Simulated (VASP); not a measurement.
# TiO2 (P4_2/mnm) in VASP: settings compared

Aim: see how the results for TiO2 move with the level of theory and the settings. Levels: PBE, HSE06, r2SCAN0. Tasks: single point.

Program: VASP 6.6.1. These are calculated values, not measurements. Logs are shortened: lines on timing, memory, paths and dates and some standing lists are left out, and cuts for length are marked.

### Step 1. The undisturbed crystal

The structure is tetragonal, space group P4_2/mnm (No. 136). The conventional cell has a = 4.600 Å, b = 4.600 Å, c = 2.959 Å, α = 90.00°, β = 90.00°, γ = 90.00°. Around Ti (site symmetry mmm) lie 6 O at 1.95 to 1.98 Å. O (site symmetry m2m) has 3 Ti at 1.95 to 1.98 Å as nearest neighbours.

The cell is a database's computed one.

### Step 2. Single point, PBE (supercell [3, 3, 2], atoms moved at random, drawn with an rms of 0.05 Å)

INCAR reads:

```
PREC = Accurate
ENCUT = 520
EDIFF = 1E-5
ISMEAR = 0
SIGMA = 0.05
LREAL = Auto
LASPH = T
NELM = 80
ALGO = Normal
ISIF = 2
LWAVE = F
LCHARG = F
GGA = PE
NSIM = 8
LUSENCCL = F
```

KPOINTS reads:

```
regular mesh
0
Gamma
  1 1 1
```

POSCAR reads:

```
TiO2
1.0
   13.7995119717      0.0000000000      0.0000000000
    0.0000000000     13.7995119717      0.0000000000
    0.0000000000      0.0000000000      5.9184271200
Ti O
36 72
Direct
    0.0007510000      0.0017860000      0.2516750000
   -0.0028330000      0.0019680000      0.7522630000
   -0.0011670000      0.3345970000      0.2518480000
    0.0006390000      0.3333950000      0.7527710000
   -0.0016010000      0.6663130000      0.2475560000
    0.0013020000      0.6667530000      0.7485180000
[... 100 lines left out ...]
    0.8949340000      0.9015860000      0.2495890000
    0.8971640000      0.8965850000      0.7480510000
```

Potentials or basis: VASP PAW PBE potentials, release 64 (Ti_sv, O).

Command:

```console
> cat potpaw_PBE.64/Ti_sv/POTCAR potpaw_PBE.64/O/POTCAR > POTCAR
> mpirun -np 1 vasp_gam > vasp.out
```

OUTCAR:

```text
PREC = Accurate
   ENCUT = 520
   EDIFF = 1E-5
   ISMEAR = 0
   LREAL = Auto
   LASPH = T
   NELM = 80
   ISIF = 2
   GGA = PE

 ion  position               nearest neighbor table
   1  0.001  0.002  0.252-  85 1.92  86 1.93  59 1.95  60 1.96  37 1.99 107 2.01
   2  0.997  0.002  0.752-  85 1.91  59 1.92  86 1.92  60 1.94  38 1.99 108 2.00
   3  0.999  0.335  0.252-  88 1.87  56 1.95  55 1.95 103 1.95  87 1.96  39 1.98
   4  0.001  0.333  0.753-  87 1.91  56 1.94  55 1.94  88 1.96  40 1.96 104 1.97
   5  0.998  0.666  0.248-  89 1.91  57 1.94  90 1.95  58 1.98 105 1.99  41 2.00
   6  0.001  0.667  0.749-  58 1.94  57 1.94  89 1.95  90 1.99 106 2.03  42 2.03
[... 14 lines left out ...]
  21  0.167  0.501  0.995-  40 1.93  93 1.94  94 1.96  39 1.96  75 1.98  57 1.99
  22  0.164  0.500  0.498-  39 1.94  58 1.95  40 1.97  94 1.99  93 2.01  76 2.02
  23  0.167  0.835  0.992-  42 1.91  96 1.92  41 1.95  95 1.96  77 1.98  59 2.02  24 2.92
  24  0.167  0.836  0.498-  42 1.91  96 1.93  95 1.95  60 2.00  78 2.02  41 2.02  23 2.92
  25  0.498  0.168  0.001-  97 1.90  43 1.94  61 1.94  44 1.96  98 1.96  79 2.02  26 2.91
  26  0.502  0.166  0.492-  97 1.91  43 1.96  62 1.96  80 1.98  98 2.01  44 2.02  25 2.91
  27  0.500  0.499  0.004-  45 1.92  99 1.93  81 1.98  46 2.00  63 2.01 100 2.02  28 2.90
  28  0.500  0.496  0.494-  82 1.87  45 1.91  46 1.95  99 1.97  64 2.01 100 2.03  27 2.90
  29  0.502  0.835  0.997-  65 1.91 102 1.91 101 1.92  83 1.93  48 1.94  47 1.98
  30  0.500  0.834  0.502- 102 1.92  48 1.93 101 1.96  84 2.00  47 2.01  66 2.03
  31  0.835  0.167  1.000- 104 1.91  67 1.96  49 1.96 103 1.97  50 1.98  85 1.99  32 2.89
  32  0.833  0.169  0.489-  68 1.89 103 1.90  49 1.92  50 1.98  86 2.02 104 2.04  31 2.89
  33  0.833  0.500  0.993-  52 1.90 106 1.90  51 1.96 105 1.96  69 1.99  87 2.00  34 2.89
  34  0.834  0.499  0.504- 106 1.91  70 1.94 105 1.96  52 1.98  51 1.99  88 2.01  33 2.89
  35  0.833  0.835  0.006-  53 1.90 107 1.91  71 1.94 108 1.96  54 1.98  89 2.03  36 2.88
  36  0.834  0.831  0.492- 107 1.92  90 1.93  54 1.96 108 1.96  53 1.97  72 2.02  35 2.88
  37  0.105  0.101  0.247-  19 1.89  20 1.92   1 1.99
  38  0.102  0.101  0.754-  19 1.95  20 1.96   2 1.99
  39  0.102  0.435  0.246-  22 1.94  21 1.96   3 1.98
  40  0.102  0.433  0.753-  21 1.93   4 1.96  22 1.97
  41  0.105  0.765  0.237-  23 1.95   5 2.00  24 2.02
  42  0.103  0.774  0.745-  23 1.91  24 1.91   6 2.03
[... 64 lines left out ...]
 107  0.895  0.902  0.250-  35 1.91  36 1.92   1 2.01
 108  0.897  0.897  0.748-  35 1.96  36 1.96   2 2.00

  LATTYP: Found a simple tetragonal cell.
 ALAT       =    13.7995119717
 C/A-ratio  =     0.4288866977

  Lattice vectors:

 A1 = (  13.7995119717,   0.0000000000,   0.0000000000)
 A2 = (   0.0000000000,  13.7995119717,   0.0000000000)
 A3 = (   0.0000000000,   0.0000000000,   5.9184271200)

Analysis of symmetry for initial positions (statically):
=====================================================================
 Subroutine PRICEL returns:
 Original cell was already a primitive cell.

 Routine SETGRP: Setting up the symmetry group for a
 simple tetragonal supercell.

 Subroutine GETGRP returns: Found  1 space group operations
 (whereof  1 operations were pure point group operations)
 out of a pool of 16 trial point group operations.

The static configuration has the point symmetry C_1 .

Analysis of symmetry for dynamics (positions and initial velocities):
=====================================================================
 Subroutine PRICEL returns:
 Original cell was already a primitive cell.

 Routine SETGRP: Setting up the symmetry group for a
 simple tetragonal supercell.

 Subroutine GETGRP returns: Found  1 space group operations
 (whereof  1 operations were pure point group operations)
 out of a pool of 16 trial point group operations.

The dynamic configuration has the point symmetry C_1 .

 Subroutine INISYM returns: Found  1 space group operations
 (whereof  1 operations are pure point group operations),
 and found     1 'primitive' translations

----------------------------------------------------------------------------------------

                                     Primitive cell

  volume of cell :    1127.0255

  direct lattice vectors                    reciprocal lattice vectors
    13.799511972  0.000000000  0.000000000     0.072466331  0.000000000  0.000000000
     0.000000000 13.799511972  0.000000000     0.000000000  0.072466331  0.000000000
     0.000000000  0.000000000  5.918427120     0.000000000  0.000000000  0.168963811

  length of vectors
    13.799511972 13.799511972  5.918427120     0.072466331  0.072466331  0.168963811

  position of ions in fractional coordinates (direct lattice)
     0.000751000  0.001786000  0.251675000
     0.997167000  0.001968000  0.752263000
     0.998833000  0.334597000  0.251848000
     0.000639000  0.333395000  0.752771000
     0.998399000  0.666313000  0.247556000
     0.001302000  0.666753000  0.748518000
[... 100 lines left out ...]
     0.894934000  0.901586000  0.249589000
     0.897164000  0.896585000  0.748051000

  ion indices of the primitive-cell ions
   primitive index   ion index
                 1           1
                 2           2
                 3           3
                 4           4
                 5           5
                 6           6
[... 100 lines left out ...]
               107         107
               108         108

----------------------------------------------------------------------------------------

 KPOINTS: regular mesh

Automatic generation of k-mesh.
 Grid dimensions read from file:
 generate k-points for:    1    1    1

 Generating k-lattice:

  Cartesian coordinates                     Fractional coordinates (reciprocal lattice)
     0.072466331  0.000000000  0.000000000     1.000000000  0.000000000  0.000000000
     0.000000000  0.072466331  0.000000000     0.000000000  1.000000000  0.000000000
     0.000000000  0.000000000  0.168963811     0.000000000  0.000000000  1.000000000

  Length of vectors
     0.072466331  0.072466331  0.168963811

  Shift w.r.t. Gamma in fractional coordinates (k-lattice)
     0.000000000  0.000000000  0.000000000
   k-points           NKPTS =      1   k-points in BZ     NKDIM =      1   number of bands    NBANDS=    518
   number of dos      NEDOS =    301   number of ions     NIONS =    108
   total plane-waves  NPLWV = 559872
   dimension x,y,z NGX =   108 NGY =  108 NGZ =   48
   dimension x,y,z NGXF=   216 NGYF=  216 NGZF=   96
   ions per type =              36  72
   NGX,Y,Z   is equivalent  to a cutoff of  13.01, 13.01, 13.48 a.u.
   NGXF,Y,Z  is equivalent  to a cutoff of  26.02, 26.02, 26.97 a.u.
 SYSTEM =  unknown system
   PREC   = accura    normal or accurate (medium, high low for compatibility)
   ISTART =      0    job   : 0-new  1-cont  2-samecut
   ICHARG =      2    charge: 1-file 2-atom 10-const
   ISPIN  =      1    spin polarized calculation?
   LNONCOLLINEAR =      F non collinear calculations
   LSORBIT =      F    spin-orbit coupling
   LASPH  =      T    aspherical Exc in radial PAW
   ENCUT  =  520.0 eV  38.22 Ry    6.18 a.u.  25.66 25.66 11.00*2*pi/ulx,y,z
   NELM   =     80;   NELMIN=  2; NELMDL= -5     # of ELM steps
   EDIFF  = 0.1E-04   stopping-criterion for ELM
   LREAL  =      T    real-space projection
   EDIFFG = 0.1E-03   stopping-criterion for IOM
   NSW    =      0    number of steps for IOM
   IBRION =     -1    ionic relax: 0-MD 1-quasi-New 2-CG
   NFREE  =      0    steps in history (QN), initial steepest desc. (CG)
   ISIF   =      2    stress and relaxation
   ISYM   =      2    0-nonsym 1-usesym 2-fastsym
   POTIM  = 0.5000    time-step for ionic-motion
   TEBEG  =    0.0;   TEEND  =   0.0 temperature during run
   PSTRESS=    0.0 pullay stress
   NELECT =     864.0000    total number of electrons
   NUPDOWN=      -1.0000    fix difference up-down
   EMIN   =  10.00;   EMAX   =-10.00  energy-range for DOS
   EFERMI =   0.00;   METHOD = LEGACY
   ISMEAR =     0;   SIGMA  =   0.05  broadening in eV -4-tet -1-fermi 0-gaus
   EFERMI_NEDOS =   21; number of points for ismear=-14 and -15
   IALGO  =     38    algorithm
   IMIX   =      4    mixing-type and parameters
     AMIX     =   0.40;   BMIX     =  1.00
     AMIX_MAG =   1.60;   BMIX_MAG =  1.00
  volume/ion in A,a.u.               =      10.44        70.42
  Fermi-wavevector in a.u.,A,eV,Ry     =   1.498309  2.831394 30.544140  2.244931
  Thomas-Fermi vector in A             =   2.610085
   LORBIT       =      0    0 simple, 1 ext, 2 COOP (PROOUT), +10 PAW based schemes
   GGA     = PE    functional components
   LHFCALC =     F    Hartree Fock is set to
   AEXX    =    0.0000 exact exchange contribution
   IVDW    =     0    specifies the selected vdW correction
   LEPSILON=     F    determine dielectric tensor
   LRPA    =     F    only Hartree local field effects (RPA)
 non-spin polarized calculation
 Gauss-broadening in eV      SIGMA  =   0.05
  energy-cutoff  :      520.00
  volume of cell :     1127.03
 maximum number of plane-waves:     15118
 NGX is ok and might be reduce to   108
   NGX = 51   NGY = 51   NGZ = 23

 number of electron     864.0000052 magnetization

 Free energy of the ion-electron system (eV)
  ---------------------------------------------------
  ext. energy  EPLUGINS =         0.00000000
  ---------------------------------------------------
  free energy    TOTEN  =      -957.90453013 eV

  energy without entropy =     -957.90453013  energy(sigma->0) =     -957.90453013

 E-fermi :   5.2559     XC(G=0): -11.3943

 val. band max:        4.9268511394   @ k =   0.0000   0.0000   0.0000
 cond. band min:       6.5183404560   @ k =   0.0000   0.0000   0.0000
 fundamental gap:      1.5914893166
 Fermi energy:         5.2558831963

 k-point     1 :       0.0000    0.0000    0.0000
  band No.  band energies     occupation
      1     -52.4813      2.00000
      2     -52.4648      2.00000
      3     -52.4224      2.00000
      4     -52.3884      2.00000
      5     -52.3281      2.00000
      6     -52.3146      2.00000
[... 436 lines left out ...]
    443       6.8497      0.00000
    444       6.8702      0.00000
 [bands above 444 left out]

------------------------ aborting loop because EDIFF is reached ----------------------------------------

  FORCE on cell =-STRESS in cart. coord.  units (eV):
  Direction    XX          YY          ZZ          XY          YZ          ZX
  --------------------------------------------------------------------------------------
  -------------------------------------------------------------------------------------
  Total       38.4583446     38.4295814     56.9121264      0.1795155      0.8073199     -0.8147320
  in kB       54.6723081     54.6314185     80.9061687      0.2551989      1.1476844     -1.1582214
  external PRESSURE =      63.4032985 kB  Pullay stress =       0.0000000 kB

 VOLUME and BASIS-vectors are now :
 -----------------------------------------------------------------------------
  energy-cutoff  :      520.00
  volume of cell :     1127.03
      direct lattice vectors                 reciprocal lattice vectors
    13.799511972  0.000000000  0.000000000     0.072466331  0.000000000  0.000000000
     0.000000000 13.799511972  0.000000000     0.000000000  0.072466331  0.000000000
     0.000000000  0.000000000  5.918427120     0.000000000  0.000000000  0.168963811

 POSITION                                       TOTAL-FORCE (eV/Angst)
 -----------------------------------------------------------------------------------
      0.01036      0.02465      1.48952        -0.105158     -0.520914      0.193011
     13.76042      0.02716      4.45221        -0.245948     -0.399372     -0.202624
     13.78341      4.61728      1.49054         0.558683     -0.002162     -0.445141
      0.00882      4.60069      4.45522         0.208212     -0.526547      0.400348
     13.77742      9.19479      1.46514         0.363236      0.184670     -0.312436
      0.01797      9.20087      4.43005         0.227275      0.155569      0.345698
[... 100 lines left out ...]
     12.34965     12.44145      1.47717         0.664978      0.187934      0.012558
     12.38043     12.37244      4.42729         0.291717      0.409223     -0.163669
 -----------------------------------------------------------------------------------
    total drift:                                0.000701      0.042389     -0.024930

  FREE ENERGIE OF THE ION-ELECTRON SYSTEM (eV)
  ---------------------------------------------------
  free  energy   TOTEN  =      -957.9045301348 eV

  energy  without entropy=     -957.9045301348  energy(sigma->0) =     -957.90453013
```

Wall time 94 s (1 × NVIDIA H100 80GB with 1 thread of AMD EPYC 7R13 (Zen 3), shared host); peak memory 2.3 GiB.

The run converged, but some of its settings lie outside the range that counts as converged, so its numbers aren't taken as properties of the crystal.

Results:

* Free energy: -957.9045 eV
* Pressure: 6.3 GPa
* Largest force: 1.810 eV/Å
* Band gap on the k mesh: 1.59 eV

Caveat: the k mesh is coarse (spacing up to 1.06 Å⁻¹), so the values aren't converged; an odd mesh through Γ misses points on the zone boundary, where band edges often lie; forces of over 1 eV/Å show positions far from the minimum, so gaps and moduli don't describe the material at rest.

### Step 3. Single point, HSE06 (supercell [2, 2, 1], atoms moved at random, drawn with an rms of 0.05 Å)

POSCAR reads:

```
TiO2
1.0
    9.1996746478      0.0000000000      0.0000000000
    0.0000000000      9.1996746478      0.0000000000
    0.0000000000      0.0000000000      2.9592135600
Ti O
8 16
Direct
    0.0011270000      0.0026790000      0.5033500000
   -0.0042500000      0.5029520000      0.5045250000
    0.4982490000      0.0018950000      0.5036960000
    0.5009590000      0.5000930000      0.5055420000
    0.2475980000      0.2494690000     -0.0048880000
    0.2519530000      0.7501300000     -0.0029650000
    0.7474500000      0.2491610000      0.0000830000
    0.7491010000      0.7542200000      0.0102060000
    0.1433200000      0.1460010000      0.4982280000
    0.1507840000      0.6528570000      0.5022030000
    0.6590670000      0.1485340000      0.4961720000
    0.6588220000      0.6542700000      0.5067220000
    0.0961630000      0.3967860000      0.0016980000
    0.0981950000      0.8981580000     -0.0069260000
    0.5976040000      0.3990800000     -0.0009960000
    0.5981510000      0.9022770000     -0.0051330000
    0.4040970000      0.1007450000      0.0032530000
    0.3994920000      0.6002250000     -0.0050840000
    0.9050280000      0.0943440000      0.0092710000
    0.9020950000      0.5937670000     -0.0031820000
    0.3480160000      0.3487290000      0.4900430000
    0.3442280000      0.8484900000      0.4952680000
    0.8486070000      0.3503160000      0.4832850000
    0.8486690000      0.8518330000      0.4969840000
```

INCAR.step1 reads:

```
PREC = Accurate
ENCUT = 450
EDIFF = 1E-5
ISMEAR = 0
SIGMA = 0.05
LREAL = Auto
LASPH = True
NELM = 80
ALGO = Normal
ISIF = 2
LWAVE = True
LCHARG = False
NSIM = 16
GGA = PE
LUSENCCL = False
```

INCAR.step2 reads:

```
PREC = Accurate
ENCUT = 450
EDIFF = 1E-5
ISMEAR = 0
SIGMA = 0.05
LREAL = Auto
LASPH = True
NELM = 80
ALGO = Normal
ISIF = 2
LWAVE = False
LCHARG = False
GGA = PE
LHFCALC = True
HFSCREEN = 0.2
PRECFOCK = Fast
NSIM = 16
ISTART = 1
LUSENCCL = False
```

KPOINTS reads:

```
Automatic mesh
0
Gamma
  1 1 1
```

Potentials or basis: VASP PAW PBE potentials, release 64 (Ti_sv, O).

Command:

```console
> cat potpaw_PBE.64/Ti_sv/POTCAR potpaw_PBE.64/O/POTCAR > POTCAR
> cp INCAR.step1 INCAR
> mpirun -np 1 vasp_gam > vasp.out
> cp INCAR.step2 INCAR
> mpirun -np 1 vasp_gam > vasp.out
```

Run time: 74 s. Hardware: 1 × NVIDIA H100 80GB with 1 thread of AMD EPYC 7R13 (Zen 3), shared host; peak memory 2.8 GiB.

The run converged, but some of its settings lie outside the range that counts as converged, so its numbers aren't taken as properties of the crystal.

Results:

```
Free energy            : -257.9161 eV
Largest force          : 5.687 eV/Å
Band gap on the k mesh : 2.93 eV
```

Caveat: the k mesh is coarse (spacing up to 2.12 Å⁻¹), so the values aren't converged, least of all with exact exchange; the cutoff is under 1.25 times the usual one of these potentials, so pressure, stress and relaxed cells hold a basis-set (Pulay) error; the PAW data sets were made with another functional, which shifts forces and pressure a little; an odd mesh through Γ misses points on the zone boundary, where band edges often lie.

### Step 4. Single point, r2SCAN0 (supercell [2, 2, 1], atoms moved at random, drawn with an rms of 0.05 Å)

POSCAR is that of step 3.

INCAR.step1 reads:

```
PREC = Accurate ; ENCUT = 520
EDIFF = 1E-5 ; ISMEAR = 0
SIGMA = 0.05 ; LREAL = Auto
LASPH = T ; NELM = 60
ALGO = Normal ; ISIF = 2
LWAVE = T ; NBANDS = 114
NSIM = 16 ; GGA = PE
LUSENCCL = F
```

INCAR.step2 reads:

```
PREC = Accurate ; ENCUT = 520
EDIFF = 1E-5 ; ISMEAR = 0
SIGMA = 0.05 ; LREAL = Auto
LASPH = T ; NELM = 60
ALGO = Normal ; ISIF = 2
LWAVE = F ; LCHARG = F
METAGGA = R2SCAN ; LHFCALC = T
AEXX = 0.25 ; LMIXTAU = T
PRECFOCK = Fast ; HFRCUT = -1
NBANDS = 114 ; NSIM = 16
ISTART = 1 ; LUSENCCL = F
```

KPOINTS is that of step 3.

Command:

```console
> cat potpaw_PBE.64/Ti_sv/POTCAR potpaw_PBE.64/O/POTCAR > POTCAR
> cp INCAR.step1 INCAR
> mpirun -np 1 vasp_gam > vasp.out
> cp INCAR.step2 INCAR
> mpirun -np 1 vasp_gam > vasp.out
```

Wall time 85 s (1 × NVIDIA H100 80GB with 1 thread of AMD EPYC 7R13 (Zen 3), shared host); peak memory 2.8 GiB.

These settings aren't checked as converged: the numbers below hold their error.

What came out:

```yaml
Free_energy: -546.3662 eV
Pressure: -63.4 GPa
Largest_force: 5.758 eV/Å
Band_gap_on_the_k_mesh: 5.73 eV
```

Caveat: the k mesh is coarse (spacing up to 2.12 Å⁻¹), so the values aren't converged, least of all with exact exchange; the pressure on the cell as given is tens of GPa; the PAW data sets were made with another functional, which shifts forces and pressure a little; an odd mesh through Γ misses points on the zone boundary, where band edges often lie.

### Step 5. For comparison

An earlier run on the cell as given: functional PBEsol; potentials or basis VASP PAW PBE potentials, release 64 (Ti_sv, O); cutoff 520 eV; k mesh 6 × 6 × 9; occupations fermi-dirac, width 0.05 eV; no spin polarisation.

* Pressure: -2.1 GPa
* Largest force: 0.047 eV/Å
* Band gap on the k mesh: 1.80 eV, direct
